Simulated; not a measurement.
RuN:

```xyz
2
Lattice="0.0000 2.2821 2.2821 2.2821 0.0000 2.2821 2.2821 2.2821 0.0000" Properties=species:S:1:pos:R:3 pbc="T T T"
Ru    0.0000    0.0000    0.0000
N     1.1411    1.1411    1.1411
```

The cell comes from a database or a generator and needn't be the stable form of this composition.

Below is the output of the program for this cell. Logs are shortened: lines on timing, memory, paths and dates and some standing lists are left out, and cuts for length are marked.

```text
Warning: RAYON_NUM_THREADS=1 ignored (pool sized by the plan → 1); use --threads N
LAPW: plane waves up to 10.362 Å⁻¹, error target 1.0e-3 eV per atom; small_component_spin mean_spin; N in spheres of 0.871 Å, 7 of its electrons in bands, Dirac shells []; Ru in spheres of 1.106 Å, 34 of its electrons in bands, Dirac shells [] (how accurate: hamiltonian.pseudopotentials.lapw.basis_error, Limitations)
Engine: dft, x86_64-unknown-linux-gnu
Pseudopotentials: kind: all_electron
Pseudopotential: Ru, LAPW, valence charge 34, lapw/all_electron/scalar/gaussian/Ru, Koelling and Harmon's equation, gaussian nucleus
Pseudopotential: N, LAPW, valence charge 7, lapw/all_electron/scalar/gaussian/N, Koelling and Harmon's equation, gaussian nucleus
Functional definition: PBE
  parameter kappa = 0.804
  parameter beta = 0.06672455060314922
  exchange = pbe_x(kappa = kappa, mu = beta*pi^2/3)
  correlation = pbe_c(beta = beta)
Crystal: 2 atoms, lattice volume = 23.771 Å³
Basis set: ecut = 409.10182175694797 eV, 459 PW (Γ), exchange–correlation at level 2
Bands: 25, of which v1, the nominal top of the filled ones, is band 21 counted from 1 (20 counted from 0)
Symmetry: 24 space group operations
Space group: F-43m (ITA 216), of the structure as read, at distance tolerance 2.9e-5 Å
k-points: 47 of 1000 (time reversal used)
Non-local potential: Ru, projectors of the file, none
Non-local potential: N, projectors of the file, none
Initial density: superposition of atomic densities (chi_scale 0.1, normalization cell, long waves kept (reshape's long-wave potential 0.00 eV rms))
Initial wavefunctions: plane waves of lowest kinetic energy (no species holds an atomic orbital)
Functional: x = pbe(κ = 0.804, μ = 0.2195149727645171), c = pbe(β = 0.06672455060314922)
iter 1 solved again at ethr=1.73e-2 eV; its pass at ethr=1.00e-1 eV (dr2=7.10e0 eV) is discarded
SCF iter   1: F=—  HF=-124787.086747 eV  |F-HF|=—  |Δ(HF+E_count)|=         —  Δρ=1.59e-1  dr2=7.11e0  ethr=1.73e-2  ⟨swp⟩=2.0  Hψ=7818  notcnv=0
preconditioner: auto → LDOS  [metal: Δε(μ)=0.005 eV  Ē_g=11.549 eV  σ=0.050 eV  W_gap=0.06  n_scr=14 (ndim 8)  ℏωp=27.5 eV  f_vac=0.016  D(μ)=4.56/eV (n_scr^D=64)  β→1.0]
SCF iter   2: F=—  HF=-124785.169615 eV  |F-HF|=—  |Δ(HF+E_count)|=    1.92e0  Δρ=8.01e-2  dr2=1.72e0  ethr=1.73e-2  ⟨swp⟩=2.0  Hψ=3196  notcnv=0
iter 3 solved again at ethr=1.68e-4 eV; its pass at ethr=4.20e-3 eV (dr2=6.90e-2 eV) is discarded
SCF iter   3: F=—  HF=-124784.819417 eV  |F-HF|=—  |Δ(HF+E_count)|=   3.50e-1  Δρ=1.59e-2  dr2=6.88e-2  ethr=1.68e-4  ⟨swp⟩=2.0  Hψ=6030  notcnv=0
SCF iter   4: F=—  HF=-124784.796382 eV  |F-HF|=—  |Δ(HF+E_count)|=         —  Δρ=2.12e-3  dr2=8.35e-4  ethr=1.68e-4  ⟨swp⟩=2.0  Hψ=3666  notcnv=0
the basis was enlarged: its passes take 485.7 KiB over the memory plan, 1 of 1 planned eigensolver slots
SCF iter   5: F=—  HF=-124784.791870 eV  |F-HF|=—  |Δ(HF+E_count)|=   4.51e-3  Δρ=6.59e-4  dr2=8.22e-5  ethr=2.04e-6  ⟨swp⟩=2.9  Hψ=3538  notcnv=0
SCF iter   6: F=—  HF=-124784.791910 eV  |F-HF|=—  |Δ(HF+E_count)|=   4.03e-5  Δρ=1.30e-4  dr2=4.11e-6  ethr=2.00e-7  ⟨swp⟩=2.9  Hψ=3562  notcnv=0
SCF iter   7: F=-124784.791909 eV  HF=-124784.791909 eV  |F-HF|=8.56e-9  |Δ(HF+E_count)|=   1.80e-6  Δρ=2.07e-5  dr2=7.89e-8  ethr=1.00e-8  ⟨swp⟩=2.4  Hψ=3471  notcnv=0
SCF 1 converged in 7 iterations: F = -124784.791909 eV  dr2 = 7.89e-8
SCF converged after 7 iterations
Free energy (F): -124784.791909 eV
Harris-Foulkes:  -124784.791909 eV  (|F-HF|=8.56e-9)
Internal energy: -124784.789459 eV  (E = F + TS)
E sigma→0 (E₀):  -124784.790684 eV
Entropy (-TS):   -0.002450 eV (-1.225 meV/atom)
Fermi energy:    17.472995 eV
--- Per-component energies (eV) ---
  E_band       = -6986.142575
  E_kinetic    = 129696.066327
  E_xc         = -3827.346772
  E_electrostatic = -250653.509014  (all electrons and nuclei)
  E_smearing   = -0.002450  (= −TS)
  E_closure    = 0.000000  (closes the sum)
  E_atoms      = -124767.686405  (free atoms, spherical and without spin; not in F)
  Σ components = -124784.791909   (vs F -124784.791909, Δ=0.00e0)
  Basis errors (estimates in eV, not in F): energy 4.6e-4 per atom: plane waves 4.2e-4 (2.5e-4 summed), levels above the bands 0.0e0, relativity 7.8e-8, radial functions 4.2e-5, core shells 4.4e-11; eigenvalues (radial functions only) 1.9e-6; not estimated: angular momenta, meshes, grids; target (lapw.basis_error) 1.0e-3; muffin-tin radii N 0.871 Å, Ru 1.106 Å
--- Forces (eV/Å), atoms counted from 1 ---
  atom   1  Ru     0.00000000     0.00000000     0.00000000
  atom   2  N     -0.00000000     0.00000000    -0.00000000
  max |Σ_I F_I| component: 9.25e-18 eV/Å
--- Stress (GPa, compression-positive) ---
       -2.912679       0.000000       0.000000
        0.000000      -2.912679      -0.000000
        0.000000      -0.000000      -2.912679
  P = ⅓ Tr σ = -2.9127 GPa (-29.127 kbar)
--- Band table (eV; the first three rows and the last of 47) ---
  k-point 0: bands = ["-534.5359", "-426.3058", "-426.3058", "-426.3058", "-360.8753", "-252.3904", "-252.3904", "-252.3904", "-252.3141", "-252.3141", "-55.6597", "-25.6191", "-25.6191", "-25.6191", "0.8031", "10.5922", "10.5922", "10.5922", "15.8959", "15.8959", "18.7945", "21.8557", "21.8557", "21.8557", "32.2120"]
  k-point 1: bands = ["-534.5359", "-426.3058", "-426.3058", "-426.3058", "-360.8753", "-252.3904", "-252.3904", "-252.3904", "-252.3141", "-252.3141", "-55.6580", "-25.6393", "-25.6221", "-25.6221", "0.9014", "10.5115", "10.6711", "10.6711", "15.8422", "15.8422", "19.2063", "21.5603", "21.8164", "21.8164", "30.8450"]
  k-point 2: bands = ["-534.5359", "-426.3058", "-426.3058", "-426.3058", "-360.8753", "-252.3904", "-252.3904", "-252.3904", "-252.3141", "-252.3141", "-55.6536", "-25.6918", "-25.6298", "-25.6298", "1.1517", "10.4201", "10.8662", "10.8662", "15.7785", "15.7785", "19.7068", "21.3169", "21.6002", "21.6002", "28.6571"]
  k-point 46: bands = ["-534.5359", "-426.3058", "-426.3058", "-426.3058", "-360.8753", "-252.3904", "-252.3904", "-252.3904", "-252.3141", "-252.3141", "-55.6359", "-25.7869", "-25.7322", "-25.6965", "2.0252", "10.5408", "12.1547", "12.7935", "14.8180", "15.8293", "17.1915", "18.3687", "19.8635", "27.2836", "28.9162"]
```

**Question.** Write the input and the command behind it.

**Answer.** Single point with PBE, no spin polarisation. The files as run (others can give the same):

input.yaml
```yaml
crystal:
  lattice:
    - [0.0, 2.282137, 2.282137]
    - [2.282137, 0.0, 2.282137]
    - [2.282137, 2.282137, 0.0]
  atoms:
    - { symbol: Ru, position: [0.0, 0.0, 0.0] }
    - { symbol: "N", position: [0.25, 0.25, 0.25] }
kpoints:
  mp_grid: { grid: [10, 10, 10] }
scf:
  occupations: { method: gaussian, width: 0.05 }
hamiltonian:
  xc: pbe
  pseudopotentials: { kind: all_electron, lapw: { basis_error: 0.001 } }
output:
  forces: true
  stress: true
  eigenvalues: true
```

Potentials or basis: all-electron LAPW, scalar-relativistic.
Command:
```sh
$ dft run input.yaml --threads 1 --pin off --max-ram 3072MiB --backend cpu --events-out ev --progress --plain --runs-dir out
```

Run time: the PBE single point behind this (2 atoms in its input) took 16 s on one thread of Intel Xeon at 2.7 GHz, with a peak memory of 0.34 GiB. The host was shared with other jobs. The program was a development build.
